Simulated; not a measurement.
# Sb2Au (Fm-3m): electronic heat capacity and spin susceptibility from the density of states

Level of theory: DFT r2SCAN, scalar-relativistic, plane waves, PAW.

Cutoff 500 eV; k points 10×10×10 on the computed 3-atom cell (Γ-centred); Gaussian smearing, width 0.10 eV; no spin polarisation.

Relaxed cell: Fm-3m, a = 6.837 Å, b = 6.837 Å, c = 6.837 Å, α = 90.00°, β = 90.00°, γ = 90.00°, 3 atoms in the primitive cell. Whether it is the stable form of this composition wasn't checked.

The density of states at the Fermi level is 0.924 states/eV in the cell of 3 atoms (1 formula unit; both spins, tetrahedra on a 15×15×15 mesh).

Problem. What Sommerfeld coefficient and Pauli susceptibility does this give?

Solution. Per formula unit N(E_F) = 0.924 states/eV. γ = (π²/3) k_B² N(E_F) N_A = 2.357 mJ/(mol K²) per state/eV, so γ = 2.2 mJ/(mol K²), a mole of formula units. χ_P = μ_B² N(E_F) N_A = 3.23×10⁻⁵ emu/mol per state/eV gives 3.0×10⁻⁵ emu/mol. This is the bare band result: a measured γ of the same phase is as a rule larger by a factor 1 + λ from phonons and spin fluctuations, the spin part of χ is larger by the Stoner factor, and a measured χ also holds orbital and core terms. N(E_F) at one energy is sensitive to the mesh where the density of states has sharp peaks.

Spin-orbit coupling is left out, which matters for the bands of heavy elements.

Timing: the r2SCAN single point behind this (3 atoms in its input) took 56 s (wall time) on one thread (processor not recorded). The program was a development build.
